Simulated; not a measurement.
# ZrO2 (Pca2_1): settings compared

One crystal, ZrO2, is run at these levels: PBE+U, PBE; tasks: relaxation of cell and atoms, single point.

Everything below comes from runs of the program. Logs are shortened: lines on timing, memory, paths and dates and some standing lists are left out, and cuts for length are marked.

### Step 1. The crystal as given

The structure is orthorhombic, space group Pca2_1 (No. 29). Conventional cell: a = 5.260 Å, b = 5.068 Å, c = 5.077 Å, α = 90.00°, β = 90.00°, γ = 90.00°. Zr (site symmetry 1) is surrounded by 7 O at 2.05 to 2.26 Å. O (site symmetry 1) is surrounded by 4 Zr at 2.11 to 2.26 Å. O (site symmetry 1) is surrounded by 3 Zr at 2.05 to 2.15 Å.

Measurements of this composition are mostly on another form, of space group No. 14.

### Step 2. Relaxation of cell and atoms, PBE+U

The input, input.yaml:

```yaml
crystal:
  lattice:
    - [5.26, 0.0, 0.0]
    - [0.0, 5.068, 0.0]
    - [0.0, 0.0, 5.077]
  atoms:
    - { symbol: Zr, position: [0.53, 0.733, 0.25] }
    - { symbol: Zr, position: [0.47, 0.267, 0.75] }
    - { symbol: Zr, position: [0.03, 0.267, 0.25] }
    - { symbol: Zr, position: [0.97, 0.733, 0.75] }
    - { symbol: O, position: [0.729, 0.463, 0.5] }
    - { symbol: O, position: [0.271, 0.537, 0.0] }
    - { symbol: O, position: [0.229, 0.537, 0.5] }
    - { symbol: O, position: [0.771, 0.463, 0.0] }
    - { symbol: O, position: [0.861, 0.932, 0.394] }
    - { symbol: O, position: [0.139, 0.068, 0.894] }
    - { symbol: O, position: [0.361, 0.068, 0.394] }
    - { symbol: O, position: [0.639, 0.932, 0.894] }
hamiltonian:
  xc: pbe
  pseudopotentials: { kind: paw }
  hubbard: { sites: [{ species: Zr, l: d, u_eff: 1.0 }] }
kpoints:
  mp_grid: { grid: [5, 5, 5] }
scf:
  occupations: { method: fermi_dirac, width: 0.05 }
output:
  forces: true
  stress: true
  eigenvalues: true
relax:
  f_tol: 0.01
  max_steps: 40
  cell: { stress_tol: 0.05 }
```

Potentials or basis: built-in PAW.

The run is started by

```bash
dft run input.yaml --threads 4 --pin off --max-ram 11264MiB --backend cpu --events-out ev --progress --plain --runs-dir out
```

Standard output:

```text
Warning: RAYON_NUM_THREADS=4 ignored (pool sized by the plan → 4); use --threads N
Zr: projections on atomic orbitals take those of the free atom [Ar 3d10] 4s2 4p6 4d2 5s2, of charge +0.00 (hamiltonian.pseudopotentials.projection_atoms); the dataset's partial waves leave at most 4.4e-6 of an orbital's norm unspanned inside its sphere
O: projections on atomic orbitals take those of the free atom [He] 2s2 2p4, of charge +0.00 (hamiltonian.pseudopotentials.projection_atoms); the dataset's partial waves leave at most 1.9e-8 of an orbital's norm unspanned inside its sphere
Engine: dft, aarch64-unknown-linux-gnu
Pseudopotentials: kind: paw
Pseudopotential: Zr, paw, valence charge 12, recommended cutoff 420 eV (normal), Zr.paw
Pseudopotential: O, paw, valence charge 6, recommended cutoff 420 eV (normal), O.paw
Functional definition: PBE
  parameter kappa = 0.804
  parameter beta = 0.06672455060314922
  exchange = pbe_x(kappa = kappa, mu = beta*pi^2/3)
  correlation = pbe_c(beta = beta)
Crystal: 12 atoms, lattice volume = 135.341 Å³
Basis set: ecut = 420 eV, 2629 PW (Γ), exchange–correlation on 72×72×72 points (8 copies of the dense FFT grid, shifted against one another)
Bands: 60, of which v1, the nominal top of the filled ones, is band 48 counted from 1 (47 counted from 0)
Symmetry: 4 space group operations
Space group: Pca21 (ITA 29), of the structure as read, at distance tolerance 5.1e-5 Å
k-points: 27 of 125 (time reversal used)
Non-local potential: Zr, projectors of the file, l = 0: 3, l = 1: 2, l = 2: 2, l = 3: 2
Non-local potential: O, projectors of the file, l = 0: 2, l = 1: 2, l = 2: 1
PAW form: soft (Blöchl's): semilocal exchange-correlation on the pseudo side does not see the compensation charge
PAW one-centre angular grid: Zr, 590 points (default); XC on 64 Gauss nodes
PAW one-centre angular grid: O, 110 points (default); XC on 64 Gauss nodes
Initial density: superposition of atomic densities (chi_scale 0.1, normalization cell, long waves of neutral atoms under a Hubbard term (reshape's long-wave potential 0.01 eV rms, cloud 2.41 Å wide))
Initial wavefunctions: pseudopotential atomic-orbital guess
Functional: x = pbe(κ = 0.804, μ = 0.2195149727645171), c = pbe(β = 0.06672455060314922)
SCF iter   1: F=—  HF=-21292.955400 eV  |F-HF|=—  |Δ(HF+E_count)|=         —  Δρ=6.21e-2  dr2=5.02e0  ethr=3.10e-3  ⟨swp⟩=5.1  Hψ=6197  notcnv=0
preconditioner: auto → Resta (q_TF=auto, 2.577 Å⁻¹)  ε∞=4.1  [insulator: Δε(μ)=4.275 eV  Ē_g=17.071 eV  σ=0.050 eV  W_gap=1.00  n_scr=32 (ndim 8)  ℏωp=29.9 eV  f_vac=0.000  D(μ)=0.00/eV (n_scr^D=0)  ε∞_Penn≈4.1]
SCF iter   2: F=—  HF=-21292.353360 eV  |F-HF|=—  |Δ(HF+E_count)|=   6.02e-1  Δρ=3.59e-2  dr2=1.08e0  ethr=3.10e-3  ⟨swp⟩=2.0  Hψ=2813  notcnv=0  defer=150
SCF iter   3: F=—  HF=-21292.371919 eV  |F-HF|=—  |Δ(HF+E_count)|=   1.86e-2  Δρ=1.53e-2  dr2=3.33e-1  ethr=1.13e-3  ⟨swp⟩=2.0  Hψ=2243  notcnv=0  defer=150
SCF iter   4: F=—  HF=-21292.391612 eV  |F-HF|=—  |Δ(HF+E_count)|=   1.97e-2  Δρ=2.91e-3  dr2=9.41e-3  ethr=3.47e-4  ⟨swp⟩=2.0  Hψ=2428  notcnv=0  defer=150
SCF iter   5: F=—  HF=-21292.400686 eV  |F-HF|=—  |Δ(HF+E_count)|=   9.07e-3  Δρ=1.76e-3  dr2=3.52e-3  ethr=9.80e-6  ⟨swp⟩=2.0  Hψ=2471  notcnv=0  defer=150
SCF iter   6: F=—  HF=-21292.400409 eV  |F-HF|=—  |Δ(HF+E_count)|=   2.77e-4  Δρ=4.97e-4  dr2=2.92e-4  ethr=3.67e-6  ⟨swp⟩=2.0  Hψ=2405  notcnv=0  defer=150
SCF iter   7: F=—  HF=-21292.400627 eV  |F-HF|=—  |Δ(HF+E_count)|=   2.18e-4  Δρ=9.58e-5  dr2=1.03e-5  ethr=3.04e-7  ⟨swp⟩=2.0  Hψ=2310  notcnv=0  defer=145
SCF iter   8: F=—  HF=-21292.400646 eV  |F-HF|=—  |Δ(HF+E_count)|=   1.90e-5  Δρ=1.33e-5  dr2=2.26e-7  ethr=1.07e-8  ⟨swp⟩=2.0  Hψ=2717  notcnv=0  defer=145
SCF iter   9: F=-21292.400647 eV  HF=-21292.400647 eV  |F-HF|=5.20e-9  |Δ(HF+E_count)|=   3.34e-7  Δρ=2.69e-6  dr2=7.96e-9  ethr=1.04e-10  ⟨swp⟩=11.3  Hψ=7509  notcnv=0
SCF 1 converged in 9 iterations: F = -21292.400647 eV  dr2 = 7.96e-9
relax step   1: F+E_penalty+E_count = -21292.40064660 eV  Δ(F+E_penalty+E_count) = +0.000e0 eV  max|allowed force component| = 1.919e-1 eV/Å  Δτ_max = 0.0000 Å  P = +7.340 GPa  Ω = 135.341 Å³  (9 SCF iters, dr2 threshold 1.00e-7 eV, accepted)
[... 90 lines left out ...]
basis re-selected at this cell: Δ(F+E_penalty+E_count) = -7.525e-4 eV, ΔP = +0.006 GPa vs the last step (what re-selecting the basis moved, of the pressure what is left beyond the Pulay correction that the steps carried, after the strain that the cell walked since its last selection, with what the two solves' SCF thresholds leave and, on support functions, any second-order correction that the steps lacked; it is no measure of the basis error at this ecutwfc). This SCF's stress stands 1.89e-2 GPa from its target on what of the cell is left free (relax.cell.stress_tol is 5.00e-2 GPa) and its largest allowed force component is 6.14e-3 eV/Å (relax.f_tol is 1.00e-2 eV/Å): within both
SCF converged after 6 iterations
Free energy (F): -21292.509592 eV
Harris-Foulkes:  -21292.509592 eV  (|F-HF|=3.64e-12)
Internal energy: -21292.509592 eV  (E = F + TS)
E sigma→0 (E₀):  -21292.509592 eV
Fermi energy:    12.794326 eV
--- Per-component energies (eV) ---
  E_band       = -341.116970
  E_kinetic    = 2743.695370
  E_local      = -4837.899619  (includes V_loc(G=0)·N_el)
  E_nonlocal   = 684.697475
  E_hartree    = 1596.903028
  E_xc         = -1245.707412
  E_vxc        = -1528.256709  (∫ρ·V_xc dr)
  E_hubbard    = 3.305600  (on-site DFT+U / exact-exchange correction)
  E_vhub       = 2.360023  (the Hubbard potential's part of the band-sum identity)
  E_paw        = -13075.088187  (= ΣΔE_a)
  E_vpaw       = -599.539453  (= ΣTr[D̂ρ^β])
  E_aug_tail   = 0.019842  (compensation charges beyond the density's cutoff)
  E_ewald      = -7162.435690
  E_smearing   = -0.000000  (= −TS)
  E_closure    = 0.000000  (closes the sum)
  Σ components = -21292.509592   (vs F -21292.509592, Δ=0.00e0)
--- Forces (eV/Å), atoms counted from 1 ---
  atom   1  Zr    -0.00110203    -0.00613911    -0.00048730
  atom   2  Zr     0.00110203     0.00613911    -0.00048730
  atom   3  Zr    -0.00110203     0.00613911    -0.00048730
  atom   4  Zr     0.00110203    -0.00613911    -0.00048730
  atom   5  O     -0.00077237    -0.00186652    -0.00089633
  atom   6  O      0.00077237     0.00186652    -0.00089633
  atom   7  O     -0.00077237     0.00186652    -0.00089633
  atom   8  O      0.00077237    -0.00186652    -0.00089633
  atom   9  O      0.00237248     0.00083111     0.00138415
  atom  10  O     -0.00237248    -0.00083111     0.00138415
  atom  11  O      0.00237248    -0.00083111     0.00138415
  atom  12  O     -0.00237248     0.00083111     0.00138415
  max |Σ_I F_I| component: 2.12e-6 eV/Å
--- Stress (GPa, compression-positive) ---
        0.007521       0.000000       0.000000
        0.000000       0.018929       0.000000
        0.000000       0.000000       0.006361
  P = ⅓ Tr σ = 0.0109 GPa (0.109 kbar)
--- Band table (eV; the first three rows and the last of 27) ---
  k-point 0: bands = ["-37.0798", "-37.0268", "-37.0259", "-37.0222", "-15.5755", "-15.5684", "-15.5438", "-15.2073", "-15.1412", "-15.1087", "-15.1028", "-15.0818", "-15.0663", "-14.9541", "-14.9388", "-14.9303", "-6.7792", "-5.6514", "-5.5313", "-5.4997", "-4.9012", "-4.8802", "-4.8628", "-4.6973", "5.8567", "5.9392", "6.0648", "6.3972", "6.5973", "6.6296", "7.8891", "7.9154", "8.0367", "8.0832", "8.4309", "8.6325", "8.8156", "8.9784", "9.0369", "9.4149", "9.4151", "9.6805", "9.7929", "9.9265", "10.1035", "10.5755", "10.7084", "10.8379", "15.3139", "15.3416", "15.5627", "15.8097", "15.8189", "16.0554", "16.2496", "16.5141", "16.7096", "16.9791", "17.0221", "17.1198"]
  k-point 1: bands = ["-37.0744", "-37.0276", "-37.0270", "-37.0263", "-15.5280", "-15.5268", "-15.5180", "-15.2473", "-15.1440", "-15.1295", "-15.1196", "-15.0828", "-15.0417", "-14.9832", "-14.9686", "-14.9519", "-6.6186", "-5.6344", "-5.5181", "-5.5134", "-5.0155", "-4.8731", "-4.8570", "-4.7556", "5.9661", "6.0263", "6.2213", "6.4830", "6.6793", "7.0025", "7.6553", "7.6901", "7.9056", "8.1153", "8.2057", "8.6563", "8.7004", "8.8488", "9.0099", "9.4135", "9.5116", "9.5821", "9.8373", "9.9684", "9.9871", "10.5194", "10.6573", "10.7505", "15.1321", "15.3457", "15.5152", "15.7237", "15.9510", "16.1457", "16.2420", "16.2569", "16.8967", "17.2098", "17.2249", "17.2723"]
  k-point 2: bands = ["-37.0600", "-37.0420", "-37.0274", "-37.0271", "-15.4465", "-15.4271", "-15.4076", "-15.3458", "-15.2385", "-15.1777", "-15.1054", "-15.1024", "-15.0272", "-15.0137", "-15.0028", "-14.9829", "-6.2035", "-5.7237", "-5.5935", "-5.5482", "-5.0702", "-4.9090", "-4.8590", "-4.8516", "6.0747", "6.3067", "6.7311", "6.8165", "7.1105", "7.2239", "7.2563", "7.2846", "7.4549", "8.1427", "8.1563", "8.3391", "8.6519", "8.8867", "8.9523", "9.0236", "9.0462", "9.3969", "9.9494", "10.0132", "10.3640", "10.5074", "10.5872", "10.6195", "14.9549", "15.1217", "15.4124", "15.5505", "16.1883", "16.2327", "16.2431", "16.3162", "17.1723", "17.2450", "17.3388", "17.3633"]
  k-point 26: bands = ["-37.0427", "-37.0378", "-37.0341", "-37.0324", "-15.5453", "-15.5292", "-15.5108", "-15.4824", "-15.0933", "-15.0674", "-15.0430", "-15.0294", "-15.0105", "-14.9976", "-14.9837", "-14.9729", "-5.9677", "-5.8553", "-5.7901", "-5.7570", "-4.9213", "-4.8638", "-4.8508", "-4.7803", "6.6626", "6.8392", "6.8989", "6.9465", "7.0463", "7.0938", "7.2000", "7.3319", "7.9623", "8.1690", "8.3202", "8.3924", "8.6521", "8.7465", "8.9005", "9.1167", "9.2834", "9.3834", "9.4013", "9.5868", "9.8502", "10.0546", "10.1047", "10.2619", "14.8577", "15.0950", "15.1075", "15.3430", "15.8243", "15.9436", "16.0476", "16.2206", "16.5785", "16.8271", "16.9179", "17.1950"]
Occupation matrices written to <dir>
--- Relaxed structure (7 steps of the walk, 7 accepted, 2 SCFs on fresh bases) ---
  F+E_penalty+E_count = -21292.50959243 eV   max|allowed force component| = 6.139e-3 eV/Å   (the final SCF, on the basis selected at the relaxed cell)
  cell:  # Å, volume = 139.8581 Å³
    - [5.3294579432673945, 0.0, 0.0]
    - [0.0, 5.108247883615143, 0.0]
    - [0.0, 0.0, 5.137273920283494]
  atoms:
    - { symbol: Zr, position: [0.5308539013224044, 0.7343795162254697, 0.24929325148996023] }
    - { symbol: Zr, position: [0.46914609867759566, 0.26562048377453035, 0.7492932514899602] }
    - { symbol: Zr, position: [0.030853901322404426, 0.26562048377453035, 0.24929325148996023] }
    - { symbol: Zr, position: [0.9691460986775958, 0.7343795162254697, 0.7492932514899602] }
    - { symbol: O, position: [0.7266806466708708, 0.46578824214504605, 0.49870673200227833] }
    - { symbol: O, position: [0.27331935332912916, 0.534211757854954, -0.0012932679977218215] }
    - { symbol: O, position: [0.22668064667087084, 0.534211757854954, 0.49870673200227833] }
    - { symbol: O, position: [0.7733193533291292, 0.46578824214504605, -0.0012932679977218215] }
    - { symbol: O, position: [0.8635912768032917, 0.935227260150873, 0.3960000165077617] }
    - { symbol: O, position: [0.1364087231967085, 0.06477273984912717, 0.8960000165077617] }
    - { symbol: O, position: [0.3635912768032915, 0.06477273984912717, 0.3960000165077617] }
    - { symbol: O, position: [0.6364087231967086, 0.935227260150873, 0.8960000165077617] }
```

Run time: 55 s. Hardware: 4 threads of Arm Neoverse V2, shared host; peak memory 0.66 GiB.

What came out:

```yaml
Free_energy: -21292.5096 eV
Relaxed_volume: 11.65 Å³/atom
Relaxed_cell: a = 5.329 Å, b = 5.108 Å, c = 5.137 Å, α = 90.00°, β = 90.00°, γ = 90.00°
Space_group_after_relaxing_to_0.05_Å: Pca2_1 (No. 29)
Energy_gained_by_relaxing: 9.1 meV/atom
Ionic_steps: 9
Pressure_after_relaxing: 0.0 GPa
Largest_force_after_relaxing: 0.006 eV/Å
Band_gap_on_the_k_mesh: 4.00 eV, indirect (least direct gap 4.21 eV)
```

Forces in eV/Å, atoms in the order of the input:
```
Zr  -0.001 -0.006  0.000
Zr   0.001  0.006  0.000
Zr  -0.001  0.006  0.000
Zr   0.001 -0.006  0.000
O   -0.001 -0.002 -0.001
O    0.001  0.002 -0.001
O   -0.001  0.002 -0.001
O    0.001 -0.002 -0.001
O    0.002  0.001  0.001
O   -0.002 -0.001  0.001
O    0.002 -0.001  0.001
O   -0.002  0.001  0.001
```

Step by step:
| step | energy change (eV) | largest force (eV/Å) | volume (Å³) |
| --- | --- | --- | --- |
| 1 | 0.0000 | 0.2230 | 135.34 |
| 2 | -0.0747 | 0.0903 | 140.38 |
| 3 | -0.0842 | 0.0741 | 139.61 |
| 4 | -0.0833 | 0.0733 | 139.88 |
| 5 | -0.0872 | 0.0238 | 139.45 |
| 6 | -0.0868 | 0.0081 | 139.65 |
| 7 | -0.1089 | 0.0085 | 139.65 |
| 8 | -0.1082 | 0.0062 | 139.86 |
| 9 | -0.1089 | 0.0063 | 139.86 |

Final structure:
```xyz
12
Lattice="5.3295 0.0000 0.0000 0.0000 5.1082 0.0000 0.0000 0.0000 5.1373" Properties=species:S:1:pos:R:3 pbc="T T T"
Zr    2.8292    3.7514    1.2807
Zr    2.5003    1.3569    3.8493
Zr    0.1644    1.3569    1.2807
Zr    5.1650    3.7514    3.8493
O     3.8728    2.3794    2.5620
O     1.4566    2.7289   -0.0066
O     1.2081    2.7289    2.5620
O     4.1214    2.3794   -0.0066
O     4.6025    4.7774    2.0344
O     0.7270    0.3309    4.6030
O     1.9377    0.3309    2.0344
O     3.3917    4.7774    4.6030
```

Eigenvalues of the final occupation matrices:
```csv
site,spin,trace,eigenvalues
site 1,1,1.06,0.16 0.16 0.21 0.26 0.27
site 2,1,1.06,0.16 0.16 0.21 0.26 0.27
site 3,1,1.06,0.16 0.16 0.21 0.26 0.27
site 4,1,1.06,0.16 0.16 0.21 0.26 0.27
```

Caveat: odd divisions of the mesh miss points on the zone boundary, where band edges often lie, so the gap on the mesh can be too wide; the plane-wave basis is chosen anew once the cell has moved, so the energies of steps on either side of that aren't comparable; the pressure holds a Pulay correction of +0.7 GPa for the finite cutoff.

### Step 3. Single point, PBE

Edit input.yaml of step 2 so:

```diff
@@ -21,3 +21,2 @@
   pseudopotentials: { kind: paw }
-  hubbard: { sites: [{ species: Zr, l: d, u_eff: 1.0 }] }
 kpoints:
@@ -26,2 +25,4 @@
   occupations: { method: fermi_dirac, width: 0.05 }
+basis:
+  ecutwfc: "600 eV"
 output:
@@ -30,5 +31,5 @@
   eigenvalues: true
-relax:
-  f_tol: 0.01
-  max_steps: 40
-  cell: { stress_tol: 0.05 }
+  write_density: true
+  write_potential: true
+  elf: true
+  volumetric_format: npy
```

Potentials or basis: built-in PAW.

The run is started by

```bash
dft run input.yaml --threads 4 --pin off --max-ram 11264MiB --backend cpu --events-out ev --progress --plain --runs-dir out
```

Run time: 9.9 s. Hardware: 4 threads of Arm Neoverse V2, shared host; peak memory 0.79 GiB.

It converged, with:

* Free energy: -21295.8089 eV
* Pressure: 6.2 GPa
* Largest force: 0.237 eV/Å
* Band gap on the k mesh: 3.89 eV, indirect (least direct gap 4.08 eV)

Forces in eV/Å, atoms in the order of the input:
```
Zr   0.004  0.183  0.152
Zr  -0.004 -0.183  0.152
Zr   0.004 -0.183  0.152
Zr  -0.004  0.183  0.152
O    0.073 -0.001 -0.118
O   -0.073  0.001 -0.118
O    0.073  0.001 -0.118
O   -0.073 -0.001 -0.118
O    0.191  0.128 -0.033
O   -0.191 -0.128 -0.033
O    0.191 -0.128 -0.033
O   -0.191  0.128 -0.033
```

Stress tensor (GPa, compression positive):
```
6.68 0.00 0.00
0.00 5.36 0.00
0.00 0.00 6.45
```

Levels at points of the mesh, in eV from the valence-band top:
| k point | band 45 | band 46 | band 47 | band 48 | band 49 | band 50 | band 51 | band 52 |
| --- | --- | --- | --- | --- | --- | --- | --- | --- |
| (0.00, 0.00, 0.00) | -0.79 | -0.30 | -0.14 | 0.00 | 4.39 | 4.43 | 4.63 | 4.94 |

Caveat: odd divisions of the mesh miss points on the zone boundary, where band edges often lie, so the gap on the mesh can be too wide. A k mesh can miss the band edges.
